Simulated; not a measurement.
The system is CaCl2.

```
Ca Cl
1.0
     6.40524    0.00000    0.00000
     0.00000    6.40524    0.00000
     0.00000    0.00000    4.18433
Ca Cl
2 4
Cartesian
  0.0000 0.0000 0.0000
  3.2026 3.2026 2.0922
  1.2605 5.1447 2.0922
  1.9421 1.9421 0.0000
  5.1447 1.2605 2.0922
  4.4631 4.4631 0.0000
```

The cell comes from a database or a generator and needn't be the stable form of this composition.

| Property | Result |
| --- | --- |
| Program | unnamed code |
| Task | relaxation of cell and atoms |
| Functional | BLYP |
| Potentials or basis | built-in PAW |
| Cutoff | 420 eV (not typed: the program's choice for these potentials) |
| k mesh | 3 × 3 × 5 |
| Occupations | fermi-dirac, width 0.05 eV |
| Spin | no spin polarisation |

At the start: volume 28.61 Å³/atom.

Q: How do energy, volume and symmetry change on relaxing?

A: It ends after 5 steps and the volume is 30.24 Å³/atom (+5.7 %); space group P4_2/mnm (No. 136, to 0.05 Å).

The path:
```
step  energy change (eV)  largest force (eV/Å)  volume (Å³)
   1              0.0000                0.0293       171.67
   2             -0.0532                0.0438       181.94
   3             -0.0542                0.0058       181.48
   4             -0.0543                0.0013       181.41
   5             -0.0546                0.0014       181.41
```

Final structure:
```xyz
6
Lattice="6.5416 0.0000 0.0000 0.0000 6.5416 0.0000 0.0000 0.0000 4.2394" Properties=species:S:1:pos:R:3 pbc="T T T"
Ca    0.0000    0.0000    0.0000
Ca    3.2708    3.2708    2.1197
Cl    1.2843    5.2574    2.1197
Cl    1.9865    1.9865    0.0000
Cl    5.2574    1.2843    2.1197
Cl    4.5551    4.5551    0.0000
```

Caveat: the plane-wave basis is chosen anew once the cell has moved, so the energies of steps on either side of that aren't comparable; the PAW data sets come from PBE, with cores solved anew for the run's functional, which leaves a small shift of forces and pressure.

Timing: the BLYP cell relaxation behind this (6 atoms in its input) took 9.9 s (wall time) on 2 threads of Arm Neoverse V2, with a peak memory of 0.41 GiB. Launch command: `dft run input.yaml --threads 2 --pin off --max-ram 5632MiB --backend cpu --events-out ev --progress --plain --runs-dir out`. The host was shared, so the time is rough. The program was a development build.
